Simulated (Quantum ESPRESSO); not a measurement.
Crystal: YAu.

```
Au Y
1.0
     3.55900    0.00000    0.00000
     0.00000    3.55900    0.00000
     0.00000    0.00000    3.55900
Au Y
1 1
Direct
  0.00000 0.00000 0.00000
  0.50000 0.50000 0.50000
```

| Item | Value |
| --- | --- |
| Program | Quantum ESPRESSO 7.5 |
| Task | single point |
| Functional | PBE |
| Potentials or basis | SSSP 1.3 efficiency PBE |
| Cutoff | 816 eV |
| Density cutoff | 5987 eV |
| k mesh | 8 × 8 × 8 |
| Occupations | fermi-dirac, width 0.05 eV |
| Spin | no spin polarisation |

On this cell: pressure 3.2 GPa; largest force zero by symmetry; band gap on the k mesh none (metal or under the smearing width).

The same run follows on a disturbed copy (atoms moved at random, drawn with an rms of 0.05 Å):

```
Au Y
1.0
     3.55900    0.00000    0.00000
     0.00000    3.55900    0.00000
     0.00000    0.00000    3.55900
Au Y
1 1
Direct
  0.99804 0.99528 0.01834
  0.50179 0.48875 0.50467
```

Question: What changes?

Answer: The energy (extrapolated to zero smearing) moves by +2.2 meV/atom; pressure 3.3 GPa; largest force 0.155 eV/Å; band gap on the k mesh none (metal or under the smearing width).

Forces in eV/Å, atoms in the order of the input:
```
Au   0.037 -0.065 -0.135
Y   -0.037  0.065  0.135
```

Time and hardware: of two timed runs behind this (PBE single point; inputs of 2 atoms), the shorter took 33 s of wall time and the longer 3.7 min, on one thread of Arm Neoverse V1. Launch command of the longer: `OMP_NUM_THREADS=1 pw.x -in pw.in > pw.out`. The hosts were shared, so the times are rough.
